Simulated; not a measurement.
# YTl: levels along high-symmetry lines

```
Y Tl
1.0
     3.75100    0.00000    0.00000
     0.00000    3.75100    0.00000
     0.00000    0.00000    3.75100
Y Tl
1 1
Direct
  0.50000 0.50000 0.50000
  0.00000 0.00000 0.00000
```

Atom numbers follow the list: Y1, Tl2.

Conventional cell: a = 3.751 Å, b = 3.751 Å, c = 3.751 Å, α = 90.00°, β = 90.00°, γ = 90.00°. Y (atom 1) has 8 Tl at 3.25 Å as nearest neighbours. Around Tl (atom 2) lie 8 Y at 3.25 Å.

The cell comes from COD entry 1527195, which wasn't checked; take it as a given geometry.

Method: DFT, PBE, all-electron LAPW, Dirac equation with spin-orbit coupling.

Numerical set-up: a Γ-centred 11×11×11 k mesh, Fermi–Dirac smearing of 0.05 eV, basis error target 1 meV/atom, no spin polarisation.

Points in fractions of the reciprocal vectors of this cell: Γ (0, 0, 0), X (0, 0.5, 0), M (0.5, 0.5, 0), R (0.5, 0.5, 0.5). The path joins them by straight lines in the order Γ–X–M–Γ–R–X–R–M; legs that retrace an earlier one aren't tabulated. Energies are in eV from the Fermi level.

Task: Is there a gap?

Result: none: bands cross the Fermi level, a metal.

Task: List the levels between -8 and 5.5 eV at the symmetry points.

Result: 
Γ: -0.12 (×4), 1.95 (×2), 3.47 (×4), 3.58 (×2), 3.60 (×4)
X: -6.79 (×2), -4.17 (×2), 0.00 (×2), 0.37 (×2), 0.80 (×2), 3.40 (×2), 4.47 (×2)
M: -6.26 (×2), -1.81 (×2), -1.20 (×2), -0.07 (×2), 2.38 (×2), 2.39 (×2), 4.21 (×2), 4.57 (×2)
R: -4.20 (×2), -3.04 (×2), -2.28 (×4), 4.20 (×2), 4.34 (×4), 4.69 (×4)

The run behind this (2 atoms in its input) took 94 s (wall time) on one thread (processor not recorded). The program was a development build.
